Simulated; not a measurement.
Space group P6_3/mmc (No. 194). a = 2.889 Å, b = 2.889 Å, c = 7.457 Å, α = 90.00°, β = 90.00°, γ = 120.00°
```
atom site symmetry x y z
  Re    2c      -6m2  0.3333  0.6667  0.2500
   B    4f       3m.  0.3333  0.6667  0.5481
```

Equation of state of this ReB$_{2}$ structure (not necessarily the ground state), with shape and atoms relaxed at each volume where symmetry leaves them free. It has no gap at any of these volumes. Method: DFT PBEsol, scalar-relativistic, plane waves, PAW.

Plane waves to 420 eV, a k mesh through Γ of 12×12×6 on the computed 6-atom cell and Gaussian smearing (0.10 eV); no spin polarisation.

```json
{"V (Å³/atom)": "8.447", "E − E(largest V) (meV/atom)": "7.16", "P (GPa)": "24.49"}
{"V (Å³/atom)": "8.717", "E − E(largest V) (meV/atom)": "-22.66", "P (GPa)": "11.30"}
{"V (Å³/atom)": "8.986", "E − E(largest V) (meV/atom)": "-31.92", "P (GPa)": "-0.01"}
{"V (Å³/atom)": "9.256", "E − E(largest V) (meV/atom)": "-23.52", "P (GPa)": "-9.70"}
{"V (Å³/atom)": "9.525", "E − E(largest V) (meV/atom)": "0.00", "P (GPa)": "-18.00"}
```

Problem. Fit a third-order Birch–Murnaghan equation to E(V).

Solution. V0 = 8.99 Å³/atom, B0 = 349 GPa, B0' = 4.1.

Spin-orbit coupling is left out, which matters for the bands of heavy elements.

Wall time of the runs with 6 atoms in the input, where recorded: PBEsol fixed-volume relaxation (7 runs), 6.2 to 8 s each; PBEsol cell relaxation, 9.9 s. They ran on 2 threads of Intel Xeon 6975P-C (Granite Rapids). This isn't a like-for-like benchmark. The hosts were shared with other jobs. The program was a development build.
